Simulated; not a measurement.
All numbers below come from DFT PBE, scalar-relativistic, plane waves, PAW. All cells share a 420 eV cutoff and Γ-centred k meshes spaced about 0.3 Å⁻¹ or finer (0.25 for metals, 2π included). Collinear spin in cells that started with moments and kept them past the coarse steps, no spin elsewhere.

All energies are static (0 K, no zero-point motion). All come from trial cells, and lower structures may exist.

Problem. These unrelaxed guesses for OsCl4 are each relaxed within their symmetry. Order them by the energy at which they end, lowest first.
A.

```
CELL_PARAMETERS angstrom
3.87268 -4.64429 0.00000
3.87268 4.64429 0.00000
0.00000 0.00000 3.52891
ATOMIC_POSITIONS crystal
Os 0.50000 0.50000 0.50000
Cl 0.73274 0.26726 0.50000
Cl 0.28356 0.28356 0.00000
Cl 0.71644 0.71644 0.00000
Cl 0.26726 0.73274 0.50000
```

B.

```
CELL_PARAMETERS angstrom
-2.52377 2.52377 4.77182
2.52377 -2.52377 4.77182
2.52377 2.52377 -4.77182
ATOMIC_POSITIONS crystal
Os 0.00000 0.00000 0.00000
Cl 0.24500 0.24500 0.00000
Cl 0.75500 0.75500 0.00000
Cl 0.50000 0.00000 0.50000
Cl 0.00000 0.50000 0.50000
```

Solution. A (ends in Cmmm, 0 meV/atom), B (ends in I4/mmm, 239 meV/atom).

No dispersion correction is applied, so the spacing and binding between layers, chains or molecules are poorly described (Cmmm, I4/mmm), and this can change margins and order among such cells. These runs have no spin–orbit coupling, which can matter for Os. The magnetic state reached may not be the lowest. Cells relaxed within their symmetry can be saddle points. The Cmmm cell has the structure into which a cell as deposited in COD relaxes. Some candidate types were left out of the draw beforehand, so a known form may be missing.

Run times: 8 of the runs behind this (PBE cell relaxation; inputs of 5 atoms) took 17 s to 12 min of wall time each (median 1.7 min), on one thread of Arm Neoverse V2. Launch command: `dft run input.yaml --threads 1 --pin off --max-ram 2560MiB --backend cpu --events-out ev --progress --plain --runs-dir out`. The hosts were shared with other jobs. The program was a development build.
